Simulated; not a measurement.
A run of the program is set up as follows.

The input input.yaml:

```yaml
crystal:
  lattice:
    - [-2.0306114045, 2.0306114045, 6.530150366]
    - [2.0306114045, -2.0306114045, 6.530150366]
    - [2.0306114045, 2.0306114045, -6.530150366]
  atoms:
    - { symbol: Ba, position: [0.0, 0.0, 0.0] }
    - { symbol: Rh, position: [0.25, 0.75, 0.5] }
    - { symbol: Rh, position: [0.75, 0.25, 0.5] }
    - { symbol: As, position: [0.64524083, 0.64524083, 0.0] }
    - { symbol: As, position: [0.35475917, 0.35475917, 0.0] }
hamiltonian:
  xc: pbe
  pseudopotentials: { kind: paw }
kpoints:
  mp_grid: { grid: [9, 9, 9] }
scf:
  occupations: { method: gaussian, width: 0.014 }
output:
  forces: true
  stress: true
  eigenvalues: true
```

Potentials or basis: built-in PAW.

Launch:

```sh
$ dft run input.yaml --threads 2 --pin off --max-ram 5632MiB --backend cpu --events-out ev --progress --plain --runs-dir out
```

(1) What does it give for the band gap on the k mesh?

(2) What does it give for the largest force?

(3) Predict the pressure.

## Answers

(1) none (metal or under the smearing width).

(2) 0.391 eV/Å.

(3) 1.4 GPa.

Time and hardware: the PBE single point behind this (5 atoms in its input) needed 4.3 s of wall time on 2 threads of AMD EPYC 9R45 (Zen 5), with a peak memory of 0.64 GiB. The host was shared, and the program was a development build.
